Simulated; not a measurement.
Input for the program (plane-wave DFT, PAW):

```yaml
crystal:
  lattice:
    - [5.8210356902, 0.0, 0.0]
    - [-2.9105178451, 5.0411647841, 0.0]
    - [0.0, 0.0, 4.5243099007]
  atoms:
    - { symbol: K, position: [0.0, 0.0, 0.0] }
    - { symbol: Au, position: [0.5, 0.0, 0.5] }
    - { symbol: Au, position: [0.5, 0.5, 0.5] }
    - { symbol: Au, position: [0.0, 0.5, 0.5] }
    - { symbol: Au, position: [0.3333333333, 0.6666666667, 0.0] }
    - { symbol: Au, position: [0.6666666667, 0.3333333333, 0.0] }
basis:
  ecutwfc: 420
kpoints:
  mp_grid: { grid: [9, 9, 8] }
  band_path:
    path:
      - [[0.0, 0.0, 0.0], [0.5, 0.0, 0.0], [0.33333333, 0.33333333, 0.0], [0.0, 0.0, 0.0], [0.0, 0.0, 0.5], [0.5, 0.0, 0.5], [0.33333333, 0.33333333, 0.5], [0.0, 0.0, 0.5]]
      - [[0.5, 0.0, 0.5], [0.5, 0.0, 0.0]]
      - [[0.33333333, 0.33333333, 0.5], [0.33333333, 0.33333333, 0.0]]
    npoints: 14
hamiltonian:
  xc: pbe
scf:
  occupations: { method: gaussian, width: 0.1 }
  n_extra_bands: 15
output:
  forces: true
  stress: true
  eigenvalues: true
  populations: true
  dos: { projected: true, de: 0.02, nscf_kmesh: { grid: [14, 14, 12] } }
  bader: true
```

Command:
```bash
dft run input.yaml --threads 1 --pin off --max-ram 2560MiB --backend cpu --events-out ev --progress --plain --runs-dir out
```

These are results of an electronic-structure code, DFT PBE, scalar-relativistic, plane waves, PAW, not measurements.

From the run's log, abridged (final results; tables in files aren't shown):

```
SCF 1 converged in 6 iterations: F = -67285.797164 eV  dr2 = 8.31e-9
SCF converged after 6 iterations
Free energy (F): -67285.797164 eV
Harris-Foulkes:  -67285.797164 eV  (|F-HF|=1.29e-8)
Internal energy: -67285.789025 eV  (E = F + TS)
E sigma→0 (E₀):  -67285.793095 eV
Entropy (-TS):   -0.008139 eV (-1.357 meV/atom)
Fermi energy:    14.006857 eV
--- Per-component energies (eV) ---
  E_band       = -1670.692946
  E_kinetic    = 3277.065639
  E_local      = -13110.334585  (includes V_loc(G=0)·N_el)
  E_nonlocal   = 381.029239
  E_hartree    = 5579.095114
  E_xc         = -1274.559544
  E_vxc        = -1539.849732  (∫ρ·V_xc dr)
  E_paw        = -49314.697566  (= ΣΔE_a)
  E_vpaw       = -1836.799886  (= ΣTr[D̂ρ^β])
  E_aug_tail   = 0.007219  (compensation charges beyond the density's cutoff)
  E_ewald      = -12823.394542
  E_smearing   = -0.008139  (= −TS)
--- Forces (eV/Å), atoms counted from 1 ---
  atom   1  K      0.00000000     0.00000000     0.00000000
  atom   2  Au     0.00000000     0.00000000     0.00000000
  atom   3  Au     0.00000000     0.00000000     0.00000000
  atom   4  Au     0.00000000     0.00000000     0.00000000
  atom   5  Au     0.00000000     0.00000000     0.00000000
  atom   6  Au     0.00000000     0.00000000     0.00000000
--- Stress (GPa, compression-positive) ---
        0.001005       0.000000       0.000000
        0.000000       0.001005       0.000000
        0.000000       0.000000      -0.026124
  P = ⅓ Tr σ = -0.0080 GPa (-0.080 kbar)
--- Band table (eV; the first three rows and the last of 60) ---
  k-point 0: bands = ["-91.4263", "-91.4206", "-91.4206", "-91.3101", "-91.3101", "-43.0037", "-42.9796", "-42.9055", "-42.9055", "-42.8707", "-42.8707", "-42.8434", "-42.7948", "-42.7948", "-42.7606", "-42.7486", "-42.7210", "-42.7210", "-42.7007", "-42.7007", "-16.1651", "0.2791", "0.2791", "0.3146", "5.4145", "7.6847", "8.3576", "8.3576", "8.5422", "8.5422", "8.5436", "8.8245", "8.8245", "9.1461", "9.2287", "9.6543", "9.6543", "10.2435", "10.2435", "10.4071", "10.4071", "10.6929", "10.7874", "10.8853", "10.8853", "11.3171", "11.3171", "12.1230", "12.3993", "12.3993", "12.9349", "15.0289", "15.0343", "15.0343", "15.9139", "15.9139", "17.5334", "20.0190", "21.0934", "21.0934", "21.1286", "2 ...
  k-point 1: bands = ["-91.4262", "-91.4206", "-91.4206", "-91.3102", "-91.3101", "-43.0119", "-42.9712", "-42.9044", "-42.9044", "-42.8751", "-42.8751", "-42.8352", "-42.7948", "-42.7948", "-42.7606", "-42.7572", "-42.7165", "-42.7165", "-42.7020", "-42.7020", "-16.1647", "0.2794", "0.2794", "0.3034", "5.5605", "7.7655", "8.0761", "8.4486", "8.4486", "8.4608", "8.4608", "8.7320", "8.7320", "9.1660", "9.8178", "9.8587", "9.8587", "9.9743", "9.9743", "10.5823", "10.7150", "10.7150", "10.7807", "10.8959", "10.8959", "11.3743", "11.3743", "12.1231", "12.1413", "12.1413", "12.9894", "13.8820", "15.0533", "15.0533", "16.0217", "16.0217", "18.4079", "20.3356", "20.3356", "20.3647", "20.6222", "21. ...
  k-point 2: bands = ["-91.4261", "-91.4206", "-91.4206", "-91.3104", "-91.3101", "-43.0289", "-42.9474", "-42.9014", "-42.9014", "-42.8848", "-42.8848", "-42.8178", "-42.7947", "-42.7947", "-42.7817", "-42.7606", "-42.7067", "-42.7067", "-42.7050", "-42.7050", "-16.1638", "0.2768", "0.2803", "0.2803", "5.9688", "7.5493", "8.0008", "8.1684", "8.1684", "8.7042", "8.7042", "8.8241", "8.8241", "9.2156", "9.7329", "9.7329", "10.0509", "10.0509", "10.2927", "10.6453", "10.7646", "10.9132", "10.9132", "11.0427", "11.0427", "11.5529", "11.5529", "11.6280", "11.6280", "12.1234", "12.1456", "13.1838", "15.1173", "15.1173", "16.1925", "16.1925", "18.9522", "19.0419", "19.0419", "19.3540", "21.0476", " ...
  k-point 59: bands = ["-91.4232", "-91.4232", "-91.4206", "-91.3104", "-91.3104", "-42.9799", "-42.9799", "-42.8970", "-42.8907", "-42.8907", "-42.8829", "-42.8113", "-42.8113", "-42.8091", "-42.7812", "-42.7812", "-42.7086", "-42.7019", "-42.7019", "-42.6952", "-16.1621", "0.2491", "0.2778", "0.2778", "7.8770", "7.8770", "8.0839", "8.0839", "8.2617", "8.7537", "8.8943", "9.0570", "9.0570", "9.4319", "9.4319", "9.7845", "9.7845", "10.1401", "10.1401", "10.2368", "10.3305", "10.6504", "10.7260", "10.8697", "10.8697", "11.0337", "11.0396", "11.0396", "11.2163", "11.8202", "11.8202", "12.9125", "12.9125", "14.8536", "14.9686", "19.3345", "19.3345", "19.5204", "19.7192", "19.7192", "22.0685", " ...
--- Löwdin populations: 6 sites ---
  site symbol q [e]
     0      K      8.6027
     1     Au     18.9242
     2     Au     18.9242
     3     Au     18.9242
     4     Au     18.9673
     5     Au     18.9673
  spilling = 0.006634 (of n_electrons = 104.000000)
--- Bader charges: 6 sites ---
  site symbol charge [e]  shift [e]
     0      K      0.7774     0.0000
     1     Au     -0.1485     0.0000
     2     Au     -0.1485     0.0000
     3     Au     -0.1485     0.0000
     4     Au     -0.1659     0.0000
     5     Au     -0.1659     0.0000
  estimated error of the sums over rays = 3.0e-4 e
```

Self-consistency was reached.

Time: 2.1 min on 1 thread of Arm Neoverse V2 (shared host), peak memory 0.98 GiB.

Spin–orbit coupling is left out, which can shift energies with elements as heavy as these.